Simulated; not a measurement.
**BaBiAu, a database entry at a rescaled volume**

```
Bi Au Ba
1.0
     2.41941    4.19054    0.00000
    -2.41941    4.19054    0.00000
     0.00000    0.00000    9.15177
Bi Au Ba
2 2 2
Cartesian
  -0.0002 2.7938 6.8638
  -0.0002 5.5872 2.2879
  0.0000 0.0000 0.0000
  0.0000 0.0000 4.5759
  -0.0002 2.7938 2.2879
  -0.0002 5.5872 6.8638
```

The numbers come from plane-wave PAW DFT: PBE, no spin polarisation, 420 eV, 6×6×3 Γ-centred k points, cold occupations (width 0.0121 eV). Nothing was relaxed.

Question: How is the charge shared?

Answer: Bader charges in e: Ba +1.00, Bi -0.30, Au -0.70. In the mean Ba gives up most and Au takes most.

Question: Is it stable against the elements?

Answer: 0.59 eV an atom against the elements' usual phases (free molecules for gases, crystals otherwise, with no correction for O₂ or N₂), so at this geometry it isn't bound against them. Relaxing would lower it.

Question: Is there a gap?

Answer: It is a metal, with about 2.4 states/eV a cell as the mean within 0.25 eV of the Fermi level, mostly Bi p (61 %).

Question: What do density and ELF say about some of the short contacts?

Answer: Bi–Ba at 2.79 Å: least valence density 0.39 e/Å³ and ELF 0.28 there. Au–Bi at 3.61 Å: least valence density 0.12 e/Å³ and ELF 0.26 there. Au–Ba at 3.61 Å: least valence density 0.09 e/Å³ and ELF 0.07 there. These are pseudo-fields; inside the PAW spheres they differ from the all-electron ones.

Origin: a database entry at a rescaled volume. Caveats: atoms or cell far from equilibrium.

Cost: the run behind this (6 atoms in its input) needed 41 s (wall time) on one thread (processor not recorded). The program was a development build.
